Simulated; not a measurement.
Symmetry broken, then relaxed in SiO$_{2}$

These are results of an electronic-structure code, DFT r2SCAN, scalar-relativistic, plane waves, PAW, not measurements. The runs took a 500 eV cutoff, a Γ-centred 6×6×6 mesh and Gaussian smearing (0.05 eV). No spin polarisation. Energies are free energies at this smearing, counted from the undisturbed cell; pressure is positive in compression.

The starting cell (relaxed at this level; this form isn't the usual structure):

```
Si O
1.0
    -2.47324    2.47324    3.65636
     2.47324   -2.47324    3.65636
     2.47324    2.47324   -3.65636
Si O
2 4
Direct
  0.00000 0.00000 0.00000
  0.75000 0.25000 0.50000
  0.97317 0.62500 0.84817
  0.37500 0.22317 0.34817
  0.77683 0.12500 0.15183
  0.87500 0.02683 0.65183
```

The atoms are displaced (Å, in the unstrained cell):

| atom | ux | uy | uz |
| --- | --- | --- | --- |
| Si1 | -0.075 | -0.018 | -0.207 |
| Si2 | 0.061 | -0.074 | -0.084 |
| O3 | -0.038 | -0.027 | 0.158 |
| O4 | 0.011 | 0.183 | -0.044 |
| O5 | -0.053 | -0.022 | 0.254 |
| O6 | 0.093 | -0.042 | -0.076 |

Cell and atoms are then relaxed.

Does the relaxation return to the undisturbed structure?

Yes (up to a choice of domain or origin): same space group and volume, and an energy 0.0 meV/atom from it. The disturbance itself cost 816.6 meV/atom. The final space group reads I-42d (tolerance 0.05 Å) and the volume changes by 0.02 %.

Final structure:

```xyz
6
Lattice="-2.4726 2.4726 3.6562 2.4738 -2.4738 3.6578 2.4726 2.4738 -3.6570" Properties=species:S:1:pos:R:3 pbc="T T T"
Si    2.4738    2.4726    3.6570
Si    0.0004    2.4730    1.8281
O     1.2363    2.9574    2.7437
O     0.4862    1.2372    0.9130
O    -1.2369    1.9867    2.7410
O    -0.4845    3.7104    0.9147
```

The relaxation, step by step (energy from the first step; small jumps at an unchanged geometry come where the plane waves are selected anew for the new cell):

| step | ΔE (meV/atom) | largest force component (eV/Å) | pressure (GPa) |
| --- | --- | --- | --- |
| 1 | 0.0 | 12.067 | 21.63 |
| 2 | -461.8 | 7.834 | 7.38 |
| 3 | -813.8 | 0.484 | 0.55 |
| 4 | -816.5 | 0.053 | -0.45 |
| 5 | -816.6 | 0.001 | 0.05 |
| 6 | -816.6 | 0.001 | -0.01 |
| 7 | -816.6 | 0.001 | -0.01 |

Wall time of the runs with 6 atoms in the input, where recorded: r2SCAN single point (2 runs), 40 s to 1.9 min each; r2SCAN cell relaxation, 11 min. They ran on one thread of Intel Xeon at 2.5 GHz (Skylake/Cascade Lake). Launch command: `dft run input.yaml --threads 1 --pin off --max-ram 2560MiB --backend cpu --events-out ev --progress --plain --runs-dir out`. The times give a sense of scale, and aren't a controlled comparison. The hosts were shared, so the times are rough. The program was a development build.
